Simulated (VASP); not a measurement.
# H4CN2O (P-42_1m) in VASP: electric field gradients with PBE

Aim: the electric field gradients of H4CN2O with PBE.

Program: VASP 6.6.1. These are calculated values, not measurements. Logs are shortened: lines on timing, memory, paths and dates and some standing lists are left out, and cuts for length are marked.

**1. The structure**

Symmetry: P-42_1m, No. 113, tetragonal system. The conventional cell has a = 5.578 Å, b = 5.578 Å, c = 4.686 Å, α = 90.00°, β = 90.00°, γ = 90.00°. Around H (site symmetry m) lie 1 N at 1.01 Å. H (site symmetry m) has 1 N at 0.99 Å as nearest neighbours. Around C (site symmetry 2mm) lie 1 O at 1.26 Å and 2 N at 1.34 Å. N (site symmetry m) is surrounded by 2 H at 0.99 to 1.01 Å. O (site symmetry 2mm) is surrounded by 1 C at 1.26 Å.

**2. Electric field gradients, PBE**

INCAR

```
PREC = Accurate
ENCUT = 520
EDIFF = 1E-8
ISMEAR = -1
SIGMA = 0.02
LREAL = Auto
LASPH = True
NELM = 100
ALGO = Fast
ISIF = 2
LWAVE = False
LCHARG = False
GGA = PE
LEFG = True
NBANDS = 38
```

KPOINTS

```
Automatic mesh
0
Gamma
  4 4 5
```

POSCAR

```
H4CN2O
1.0
    5.5780000000      0.0000000000      0.0000000000
    0.0000000000      5.5780000000      0.0000000000
    0.0000000000      0.0000000000      4.6860000000
H C N O
8 2 4 2
Direct
    0.2545000000      0.7545000000      0.2908000000
    0.7545000000      0.7455000000      0.7092000000
    0.7455000000      0.2455000000      0.2908000000
    0.2455000000      0.2545000000      0.7092000000
    0.1429000000      0.6429000000      0.9670000000
    0.6429000000      0.8571000000      0.0330000000
    0.8571000000      0.3571000000      0.9670000000
    0.3571000000      0.1429000000      0.0330000000
    0.0000000000      0.5000000000      0.3282000000
    0.5000000000      0.0000000000      0.6718000000
    0.1448700000      0.6448700000      0.1785600000
    0.6448700000      0.8551300000      0.8214400000
    0.8551300000      0.3551300000      0.1785600000
    0.3551300000      0.1448700000      0.8214400000
    0.0000000000      0.5000000000      0.5962800000
    0.5000000000      0.0000000000      0.4037200000
```

Potentials or basis: VASP PAW PBE potentials, release 64 (H, C, N, O).

Started as:

```
$ cat potpaw_PBE.64/H/POTCAR potpaw_PBE.64/C/POTCAR potpaw_PBE.64/N/POTCAR potpaw_PBE.64/O/POTCAR > POTCAR
$ mpirun -np 1 vasp_std > vasp.out
```

OUTCAR:

```text
PREC = Accurate
   ENCUT = 520
   EDIFF = 1E-8
   ISMEAR = -1
   LREAL = Auto
   LASPH = True
   NELM = 100
   ISIF = 2
   GGA = PE

 ion  position               nearest neighbor table
   1  0.255  0.755  0.291-  11 1.01
   2  0.755  0.745  0.709-  12 1.01
   3  0.745  0.245  0.291-  13 1.01
   4  0.245  0.255  0.709-  14 1.01
   5  0.143  0.643  0.967-  11 0.99
   6  0.643  0.857  0.033-  12 0.99
   7  0.857  0.357  0.967-  13 0.99
   8  0.357  0.143  0.033-  14 0.99
   9  0.000  0.500  0.328-  15 1.26  13 1.34  11 1.34
  10  0.500  0.000  0.672-  16 1.26  14 1.34  12 1.34
  11  0.145  0.645  0.179-   5 0.99   1 1.01   9 1.34
  12  0.645  0.855  0.821-   6 0.99   2 1.01  10 1.34
  13  0.855  0.355  0.179-   7 0.99   3 1.01   9 1.34
  14  0.355  0.145  0.821-   8 0.99   4 1.01  10 1.34
  15  0.000  0.500  0.596-   9 1.26
  16  0.500  0.000  0.404-  10 1.26

  LATTYP: Found a simple tetragonal cell.
 ALAT       =     5.5780000000
 C/A-ratio  =     0.8400860523

  Lattice vectors:

 A1 = (   5.5780000000,   0.0000000000,   0.0000000000)
 A2 = (   0.0000000000,   5.5780000000,   0.0000000000)
 A3 = (   0.0000000000,   0.0000000000,   4.6860000000)

Analysis of symmetry for initial positions (statically):
=====================================================================
 Subroutine PRICEL returns:
 Original cell was already a primitive cell.

 Routine SETGRP: Setting up the symmetry group for a
 simple tetragonal supercell.

 Subroutine GETGRP returns: Found  8 space group operations
 (whereof  4 operations were pure point group operations)
 out of a pool of 16 trial point group operations.

The static configuration has the point symmetry S_4 .
 The point group associated with its full space group is D_2d.

Analysis of symmetry for dynamics (positions and initial velocities):
=====================================================================
 Subroutine PRICEL returns:
 Original cell was already a primitive cell.

 Routine SETGRP: Setting up the symmetry group for a
 simple tetragonal supercell.

 Subroutine GETGRP returns: Found  8 space group operations
 (whereof  4 operations were pure point group operations)
 out of a pool of 16 trial point group operations.

The dynamic configuration has the point symmetry S_4 .
 The point group associated with its full space group is D_2d.

 Subroutine INISYM returns: Found  8 space group operations
 (whereof  4 operations are pure point group operations),
 and found     1 'primitive' translations

----------------------------------------------------------------------------------------

                                     Primitive cell

  volume of cell :     145.8006

  direct lattice vectors                    reciprocal lattice vectors
     5.578000000  0.000000000  0.000000000     0.179275726  0.000000000  0.000000000
     0.000000000  5.578000000  0.000000000     0.000000000  0.179275726  0.000000000
     0.000000000  0.000000000  4.686000000     0.000000000  0.000000000  0.213401622

  length of vectors
     5.578000000  5.578000000  4.686000000     0.179275726  0.179275726  0.213401622

  position of ions in fractional coordinates (direct lattice)
     0.254500000  0.754500000  0.290800000
     0.754500000  0.745500000  0.709200000
     0.745500000  0.245500000  0.290800000
     0.245500000  0.254500000  0.709200000
     0.142900000  0.642900000  0.967000000
     0.642900000  0.857100000  0.033000000
[... 8 lines left out ...]
     0.000000000  0.500000000  0.596280000
     0.500000000  0.000000000  0.403720000

  ion indices of the primitive-cell ions
   primitive index   ion index
                 1           1
                 2           2
                 3           3
                 4           4
                 5           5
                 6           6
[... 8 lines left out ...]
                15          15
                16          16

----------------------------------------------------------------------------------------

 KPOINTS: Automatic mesh

Automatic generation of k-mesh.
 Grid dimensions read from file:
 generate k-points for:    4    4    5

 Generating k-lattice:

  Cartesian coordinates                     Fractional coordinates (reciprocal lattice)
[... 21 lines left out ...]
  0.500000  0.250000  0.000000      4.000000
  0.500000  0.500000  0.000000      1.000000
[... 10 lines left out ...]
  0.500000  0.250000  0.400000      8.000000
  0.500000  0.500000  0.400000      2.000000
   k-points           NKPTS =     18   k-points in BZ     NKDIM =     18   number of bands    NBANDS=     38
   number of dos      NEDOS =    301   number of ions     NIONS =     16
   total plane-waves  NPLWV =  63504
   dimension x,y,z NGX =    42 NGY =   42 NGZ =   36
   dimension x,y,z NGXF=    84 NGYF=   84 NGZF=   72
   ions per type =               8   2   4   2
   NGX,Y,Z   is equivalent  to a cutoff of  12.52, 12.52, 12.77 a.u.
   NGXF,Y,Z  is equivalent  to a cutoff of  25.04, 25.04, 25.54 a.u.
 SYSTEM =  unknown system
   PREC   = accura    normal or accurate (medium, high low for compatibility)
   ISTART =      0    job   : 0-new  1-cont  2-samecut
   ICHARG =      2    charge: 1-file 2-atom 10-const
   ISPIN  =      1    spin polarized calculation?
   LNONCOLLINEAR =      F non collinear calculations
   LSORBIT =      F    spin-orbit coupling
   LASPH  =      T    aspherical Exc in radial PAW
   ENCUT  =  520.0 eV  38.22 Ry    6.18 a.u.  10.37 10.37  8.71*2*pi/ulx,y,z
   NELM   =    100;   NELMIN=  2; NELMDL= -5     # of ELM steps
   EDIFF  = 0.1E-07   stopping-criterion for ELM
   LREAL  =      T    real-space projection
   EDIFFG = 0.1E-06   stopping-criterion for IOM
   NSW    =      0    number of steps for IOM
   IBRION =     -1    ionic relax: 0-MD 1-quasi-New 2-CG
   NFREE  =      0    steps in history (QN), initial steepest desc. (CG)
   ISIF   =      2    stress and relaxation
   ISYM   =      2    0-nonsym 1-usesym 2-fastsym
   POTIM  = 0.5000    time-step for ionic-motion
   TEBEG  =    0.0;   TEEND  =   0.0 temperature during run
   PSTRESS=    0.0 pullay stress
   NELECT =      48.0000    total number of electrons
   NUPDOWN=      -1.0000    fix difference up-down
   EMIN   =  10.00;   EMAX   =-10.00  energy-range for DOS
   EFERMI =   0.00;   METHOD = LEGACY
   ISMEAR =    -1;   SIGMA  =   0.02  broadening in eV -4-tet -1-fermi 0-gaus
   EFERMI_NEDOS =   21; number of points for ismear=-14 and -15
   IALGO  =     68    algorithm
   IMIX   =      4    mixing-type and parameters
     AMIX     =   0.40;   BMIX     =  1.00
     AMIX_MAG =   1.60;   BMIX_MAG =  1.00
  volume/ion in A,a.u.               =       9.11        61.49
  Fermi-wavevector in a.u.,A,eV,Ry     =   1.130409  2.136163 17.385847  1.277824
  Thomas-Fermi vector in A             =   2.267105
   LORBIT       =      0    0 simple, 1 ext, 2 COOP (PROOUT), +10 PAW based schemes
   GGA     = PE    functional components
   LHFCALC =     F    Hartree Fock is set to
   AEXX    =    0.0000 exact exchange contribution
   IVDW    =     0    specifies the selected vdW correction
   LEPSILON=     F    determine dielectric tensor
   LRPA    =     F    only Hartree local field effects (RPA)
 non-spin polarized calculation
 RMM-DIIS sequential band-by-band and
  energy-cutoff  :      520.00
  volume of cell :      145.80
 maximum number of plane-waves:      3957
 NGX is ok and might be reduce to    42
   NGX = 21   NGY = 21   NGZ = 17

 number of electron      47.9999983 magnetization

 Free energy of the ion-electron system (eV)
  ---------------------------------------------------
  ext. energy  EPLUGINS =         0.00000000
  ---------------------------------------------------
  free energy    TOTEN  =       -97.23118115 eV

  energy without entropy =      -97.23118115  energy(sigma->0) =      -97.23118115

 E-fermi :  -0.7173     XC(G=0):  -7.9068

 val. band max:       -1.1751520369   @ k =   0.0000   0.0000   0.0000
 cond. band min:       4.0026430674   @ k =   0.0000   0.0000   0.0000
 fundamental gap:      5.1777951043
 Fermi energy:        -0.7172606741

 k-point     1 :       0.0000    0.0000    0.0000
  band No.  band energies     occupation
      1     -21.7717      2.00000
      2     -21.5866      2.00000
      3     -18.2227      2.00000
      4     -18.1897      2.00000
      5     -17.1406      2.00000
      6     -17.1406      2.00000
[... 691 lines left out ...]
     35      10.6483      0.00000
     36      10.6483      0.00000
 [bands above 36 left out]

------------------------ aborting loop because EDIFF is reached ----------------------------------------

  FORCE on cell =-STRESS in cart. coord.  units (eV):
  Direction    XX          YY          ZZ          XY          YZ          ZX
  --------------------------------------------------------------------------------------
  -------------------------------------------------------------------------------------
  Total        2.9422972      2.9422972      8.8519751      0.0000000      0.0000000      0.0000000
  in kB       32.3323908     32.3323908     97.2728103      0.0000000      0.0000000      0.0000000
  external PRESSURE =      53.9791973 kB  Pullay stress =       0.0000000 kB

 VOLUME and BASIS-vectors are now :
 -----------------------------------------------------------------------------
  energy-cutoff  :      520.00
  volume of cell :      145.80
      direct lattice vectors                 reciprocal lattice vectors
     5.578000000  0.000000000  0.000000000     0.179275726  0.000000000  0.000000000
     0.000000000  5.578000000  0.000000000     0.000000000  0.179275726  0.000000000
     0.000000000  0.000000000  4.686000000     0.000000000  0.000000000  0.213401622

 POSITION                                       TOTAL-FORCE (eV/Angst)
 -----------------------------------------------------------------------------------
      1.41960      4.20860      1.36269         0.281444      0.281444     -0.124759
      4.20860      4.15840      3.32331         0.281444     -0.281444      0.124759
      4.15840      1.36940      1.36269        -0.281444     -0.281444     -0.124759
      1.36940      1.41960      3.32331        -0.281444      0.281444      0.124759
      0.79710      3.58610      4.53136         0.083024      0.083024     -1.197885
      3.58610      4.78090      0.15464         0.083024     -0.083024      1.197885
[... 8 lines left out ...]
      0.00000      2.78900      2.79417        -0.000000     -0.000000      1.239805
      2.78900      0.00000      1.89183        -0.000000     -0.000000     -1.239805
 -----------------------------------------------------------------------------------
    total drift:                                0.000000      0.000000      0.000000

  FREE ENERGIE OF THE ION-ELECTRON SYSTEM (eV)
  ---------------------------------------------------
  free  energy   TOTEN  =       -97.2311811527 eV

  energy  without entropy=      -97.2311811527  energy(sigma->0) =      -97.23118115

 Electric field gradients (V/A^2)
---------------------------------------------------------------------
 ion       V_xx      V_yy      V_zz      V_xy      V_xz      V_yz
---------------------------------------------------------------------
   1       0.403     0.403    -0.806    20.820    15.410    15.410
   2       0.403     0.403    -0.806   -20.820   -15.410    15.410
   3       0.403     0.403    -0.806    20.820   -15.410   -15.410
   4       0.403     0.403    -0.806   -20.820    15.410   -15.410
   5     -20.035   -20.035    40.070     3.277    -0.006    -0.006
   6     -20.035   -20.035    40.070    -3.277     0.006    -0.006
[... 8 lines left out ...]
  15     -58.996   -58.996   117.993   -63.554    -0.000    -0.000
  16     -58.996   -58.996   117.993    63.554     0.000     0.000
---------------------------------------------------------------------

 Electric field gradients after diagonalization (V/A^2)
 (convention: |V_zz| > |V_xx| > |V_yy|)
----------------------------------------------------------------------
 ion       V_xx      V_yy      V_zz     asymmetry (V_yy - V_xx)/ V_zz
----------------------------------------------------------------------
   1     -20.417   -14.210    34.627       0.179
   2     -20.417   -14.210    34.627       0.179
   3     -20.417   -14.210    34.627       0.179
   4     -20.417   -14.210    34.627       0.179
   5     -23.312   -16.758    40.070       0.164
   6     -23.312   -16.758    40.070       0.164
[... 8 lines left out ...]
  15     117.993     4.558  -122.551       0.926
  16     117.993     4.558  -122.551       0.926
----------------------------------------------------------------------

           NMR quadrupolar parameters

 Cq : quadrupolar parameter    Cq=e*Q*V_zz/h
 eta: asymmetry parameters     (V_yy - V_xx)/ V_zz
 Q  : nuclear electric quadrupole moment in mb (millibarn)
----------------------------------------------------------------------
 ion       Cq(MHz)       eta       Q (mb)
----------------------------------------------------------------------
   1       0.084       0.179       1.000
   2       0.084       0.179       1.000
   3       0.084       0.179       1.000
   4       0.084       0.179       1.000
   5       0.097       0.164       1.000
   6       0.097       0.164       1.000
[... 8 lines left out ...]
  15      -0.296       0.926       1.000
  16      -0.296       0.926       1.000
----------------------------------------------------------------------
```

Wall time 3.2 min (1 thread of Intel Xeon Platinum 8488C (Sapphire Rapids), shared host); peak memory 0.26 GiB.

What came out:

```yaml
Free_energy: -97.2312 eV
Pressure: 5.4 GPa
Largest_force: 1.240 eV/Å
Band_gap_on_the_k_mesh: 5.18 eV, direct
```

Forces on the atoms (eV/Å):
```
H    0.281  0.281 -0.125
H    0.281 -0.281  0.125
H   -0.281 -0.281 -0.125
H   -0.281  0.281  0.125
H    0.083  0.083 -1.198
H    0.083 -0.083  1.198
H   -0.083 -0.083 -1.198
H   -0.083  0.083  1.198
C    0.000  0.000 -0.788
C    0.000  0.000  0.788
N    0.136  0.136  1.061
N    0.136 -0.136 -1.061
N   -0.136 -0.136  1.061
N   -0.136  0.136 -1.061
O    0.000  0.000  1.240
O    0.000  0.000 -1.240
```

Electric field gradients, principal values (V/Å²):
| atom | Vxx | Vyy | Vzz |
| --- | --- | --- | --- |
| 1 H | -14.210 | -20.417 | 34.627 |
| 2 H | -14.210 | -20.417 | 34.627 |
| 3 H | -14.210 | -20.417 | 34.627 |
| 4 H | -14.210 | -20.417 | 34.627 |
| 5 H | -16.758 | -23.312 | 40.070 |
| 6 H | -16.758 | -23.312 | 40.070 |
| 7 H | -16.758 | -23.312 | 40.070 |
| 8 H | -16.758 | -23.312 | 40.070 |
| 9 C | -16.314 | -18.807 | 35.121 |
| 10 C | -16.314 | -18.807 | 35.121 |
| 11 N | 26.998 | 47.656 | -74.654 |
| 12 N | 26.998 | 47.656 | -74.654 |
| 13 N | 26.998 | 47.656 | -74.654 |
| 14 N | 26.998 | 47.656 | -74.654 |
| 15 O | 4.558 | 117.993 | -122.551 |
| 16 O | 4.558 | 117.993 | -122.551 |

Caveat: the standard files for N, O and F lose accuracy on very short bonds; an odd mesh through Γ misses points on the zone boundary, where band edges often lie; forces of over 1 eV/Å show positions far from the minimum, so gaps and moduli don't describe the material at rest.
